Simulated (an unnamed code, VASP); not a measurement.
One calculation of TaS2, two programs

Contents of INCAR:

```
SYSTEM = TaS2
ALGO     = Normal         ! electronic algorithm
EDIFF    = 1E-7           ! SCF threshold, eV
ENCUT    = 520            ! plane-wave cutoff, eV
ISIF     = 2              ! what is computed and relaxed
ISMEAR   = -1             ! smearing method
LASPH    = .True.         ! aspherical terms in the spheres
LCHARG   = .False.        ! write CHGCAR
LMAXMIX  = 4              ! l up to which the mixer works
LREAL    = .False.        ! projectors in reciprocal space
LWAVE    = .False.        ! write WAVECAR
NELM     = 100            ! most SCF steps
PREC     = Accurate       ! precision mode
SIGMA    = 0.05           ! smearing width, eV
```

The input KPOINTS:

```
k-points
0
Gamma
  9 9 5
  0 0 0
```

Contents of POSCAR:

```
TaS2
1.0
    3.3500000000      0.0000000000      0.0000000000
   -1.6750000000      2.9011851027      0.0000000000
    0.0000000000      0.0000000000      5.8600000000
Ta S
1 2
Direct
    0.0000000000      0.0000000000      0.0000000000
    0.6666666667      0.3333333333      0.7500000000
    0.3333333333      0.6666666667      0.2500000000
```

File KPOINTS_OPT:

```
path GMKGALHA,LM,KH
15
line-mode
reciprocal
 0.0000000000  0.0000000000  0.0000000000  G
 0.5000000000  0.0000000000  0.0000000000  M

 0.5000000000  0.0000000000  0.0000000000  M
 0.3333333333  0.3333333333  0.0000000000  K

 0.3333333333  0.3333333333  0.0000000000  K
 0.0000000000  0.0000000000  0.0000000000  G

 0.0000000000  0.0000000000  0.0000000000  G
 0.0000000000  0.0000000000  0.5000000000  A

 0.0000000000  0.0000000000  0.5000000000  A
 0.5000000000  0.0000000000  0.5000000000  L

 0.5000000000  0.0000000000  0.5000000000  L
 0.3333333333  0.3333333333  0.5000000000  H

 0.3333333333  0.3333333333  0.5000000000  H
 0.0000000000  0.0000000000  0.5000000000  A

 0.5000000000  0.0000000000  0.5000000000  L
 0.5000000000  0.0000000000  0.0000000000  M

 0.3333333333  0.3333333333  0.0000000000  K
 0.3333333333  0.3333333333  0.5000000000  H
```

File input.yaml:

```yaml
crystal:
  lattice:
    - [3.35, 0.0, 0.0]
    - [-1.675, 2.9011851027, 0.0]
    - [0.0, 0.0, 5.86]
  atoms:
    - { symbol: Ta, position: [0.0, 0.0, 0.0] }
    - { symbol: S, position: [0.6666666667, 0.3333333333, 0.75] }
    - { symbol: S, position: [0.3333333333, 0.6666666667, 0.25] }
hamiltonian:
  xc: lda
  pseudopotentials: { kind: paw }
kpoints:
  mp_grid: { grid: [9, 9, 5] }
  band_path:
    path:
      - [[0.0, 0.0, 0.0], [0.5, 0.0, 0.0], [0.3333333333, 0.3333333333, 0.0], [0.0, 0.0, 0.0], [0.0, 0.0, 0.5], [0.5, 0.0, 0.5], [0.3333333333, 0.3333333333, 0.5], [0.0, 0.0, 0.5]]
      - [[0.5, 0.0, 0.5], [0.5, 0.0, 0.0]]
      - [[0.3333333333, 0.3333333333, 0.0], [0.3333333333, 0.3333333333, 0.5]]
    npoints: 14
scf:
  occupations: { method: fermi_dirac, width: 0.05 }
  n_extra_bands: 7
output:
  forces: true
  stress: true
  eigenvalues: true
  fatbands: false
  write_density: true
  write_potential: true
  elf: true
  volumetric_format: npy
```

Alike in both runs: task band structure; functional LDA; k mesh 9 × 9 × 5; occupations fermi-dirac, width 0.05 eV; no spin polarisation.

|  | VASP | unnamed code |
| --- | --- | --- |
| version | VASP 6.6.1 | unnamed code |
| potentials or method | VASP PAW LDA potentials, release 64 (Ta_pv, S) | unnamed-code PAW |
| plane-wave cutoff (eV) | 520 | 420 |
| valence electrons in the cell | 23 | 25 |

|  | VASP | unnamed code | unnamed code less VASP |
| --- | --- | --- | --- |
| gap on the k mesh at the Fermi level (eV) | none | none | - |
| pressure (GPa) | 1.8 | 1.4 | -0.31 |
| largest component of the traceless stress (GPa) | 3.39 | 3.36 | -0.027 |
| rms of the force components (eV/Å) | 0.390 | 0.367 | -0.0223 |

Atom by atom the forces differ by 0.022 eV/Å (rms over components). A gap of «none» marks a metal or a gap that the smearing closes. The two sets of potentials don't hold the same shells in valence.

Caveats: spin-orbit coupling is left out, which moves the levels of the heavy elements; the PAW data sets come from PBE, with cores solved anew for the run's functional, which leaves a small shift of forces and pressure (unnamed code).

How long it took:

|  | VASP | unnamed code |
| --- | --- | --- |
| wall time | not given | 2.4 s |
| run on | 1 core | 2 threads |
| processor | Intel Xeon Platinum 8488C (Sapphire Rapids) | Intel Xeon Platinum 8488C (Sapphire Rapids) |
| launch command | `mpirun -np 1 vasp_std > vasp.out` | `dft run input.yaml --threads 2 --pin off --max-ram 5632MiB --backend cpu --events-out ev --progress --plain --runs-dir out` |

Each time is that of a single run on a shared host, so it is rough. A run may also have computed things that aren't shown. The unnamed code was a development build. These times show the scale of the cost.
